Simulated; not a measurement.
Structure: a 6-atom cell of AlOCl started from a crystallographic database, at its r2SCAN+rVV10 minimum. Around Al lie 4 O at 1.86–1.98 Å and 2 Cl at 2.29 Å; around Cl lie 2 Al at 2.29 Å; around O lie 4 Al at 1.86–1.98 Å.

Space group Pmmn:1 (No. 59). a = 3.143 Å, b = 3.611 Å, c = 7.784 Å, α = 90.00°, β = 90.00°, γ = 90.00°
```json
{"atom": "Al", "site": "2b", "symmetry": "mm2", "x": "0.0000", "y": "0.5000", "z": "0.1056"}
{"atom": "Cl", "site": "2a", "symmetry": "mm2", "x": "0.5000", "y": "0.5000", "z": "0.3204"}
{"atom": "O", "site": "2a", "symmetry": "mm2", "x": "0.5000", "y": "0.5000", "z": "0.9504"}
```

4 runs of the program on this cell differ in the functional (and in the settings that go with it). Levels are in eV from each run's valence top; v1 is the last filled band, c1 the first empty one.

Run A, mean stress -0.5 GPa (compression positive):

| point | v4 | v3 | v2 | v1 | c1 | c2 |
| --- | --- | --- | --- | --- | --- | --- |
| Γ | -0.43 | -0.34 | -0.27 | -0.16 | 8.87 | 10.06 |
| X | -1.28 | -1.28 | -0.04 | -0.04 | 10.10 | 10.10 |
| S | -1.12 | -1.12 | -0.96 | -0.96 | 10.34 | 10.34 |
| Y | -1.32 | -1.32 | -0.17 | -0.17 | 10.78 | 10.78 |
| Z | -0.63 | -0.37 | -0.32 | -0.11 | 9.83 | 10.02 |
| U | -0.98 | -0.98 | -0.04 | -0.04 | 10.11 | 10.11 |

Run B, mean stress +0.9 GPa (compression positive):

| point | v4 | v3 | v2 | v1 | c1 | c2 |
| --- | --- | --- | --- | --- | --- | --- |
| Γ | -0.42 | -0.39 | -0.30 | -0.26 | 6.70 | 7.85 |
| X | -1.20 | -1.20 | -0.03 | -0.03 | 7.77 | 7.77 |
| S | -1.07 | -1.07 | -0.82 | -0.82 | 8.06 | 8.06 |
| Y | -1.15 | -1.15 | -0.29 | -0.29 | 8.56 | 8.56 |
| Z | -0.57 | -0.38 | -0.34 | -0.24 | 7.57 | 7.82 |
| U | -0.91 | -0.91 | -0.04 | -0.04 | 7.76 | 7.76 |

Run C, mean stress +0.5 GPa (compression positive):

| point | v4 | v3 | v2 | v1 | c1 | c2 |
| --- | --- | --- | --- | --- | --- | --- |
| Γ | -0.65 | -0.49 | -0.21 | -0.10 | 15.37 | 16.61 |
| X | -1.59 | -1.59 | -0.10 | -0.10 | 16.61 | 16.61 |
| S | -1.40 | -1.40 | -1.39 | -1.39 | 16.41 | 16.41 |
| Y | -1.88 | -1.88 | -0.07 | -0.07 | 17.31 | 17.31 |
| Z | -0.86 | -0.49 | -0.29 | -0.01 | 16.56 | 16.60 |
| U | -1.30 | -1.30 | -0.10 | -0.10 | 16.65 | 16.65 |

Run D, mean stress +0.6 GPa (compression positive):

| point | v4 | v3 | v2 | v1 | c1 | c2 |
| --- | --- | --- | --- | --- | --- | --- |
| Γ | -0.42 | -0.33 | -0.30 | -0.18 | 8.16 | 9.35 |
| X | -1.25 | -1.25 | -0.04 | -0.04 | 9.38 | 9.38 |
| S | -1.10 | -1.10 | -0.92 | -0.92 | 9.67 | 9.67 |
| Y | -1.27 | -1.27 | -0.19 | -0.19 | 10.07 | 10.07 |
| Z | -0.62 | -0.36 | -0.33 | -0.13 | 9.10 | 9.30 |
| U | -0.95 | -0.95 | -0.04 | -0.04 | 9.39 | 9.39 |

**Question.** Match the runs to r2SCAN, DDH-PBE0, PBE0, Hartree-Fock.

**Answer.** A is DDH-PBE0, B is r2SCAN, C is Hartree-Fock, D is PBE0. In order of the gap: r2SCAN 6.70, PBE0 8.16, DDH-PBE0 8.87, Hartree-Fock 15.37 eV.

Spin-unpolarised throughout; all numbers are computed.

The program warns that its thresholds are loose for a hybrid's stress.

The meshes of the hybrids are coarse, so their gaps aren't converged to the digits shown.

Run times: 8 timed runs behind this (inputs of 6 atoms) took 4.5 s to 2.2 min of wall time each (median 36 s), on 2 threads of AMD EPYC 7R13 (Zen 3), plus one NVIDIA H100 GPU for 3 of the runs. For example: PBE band structure, 4.5 s on 2 threads; r2SCAN single point, 7.4 s on 2 threads; PBE0 single point, 34 s on one NVIDIA H100 GPU, with 2 threads; r2SCAN+rVV10 relaxation, 38 s on 2 threads. Each time covers all that its run computed. The hosts were shared, and the program was a development build.
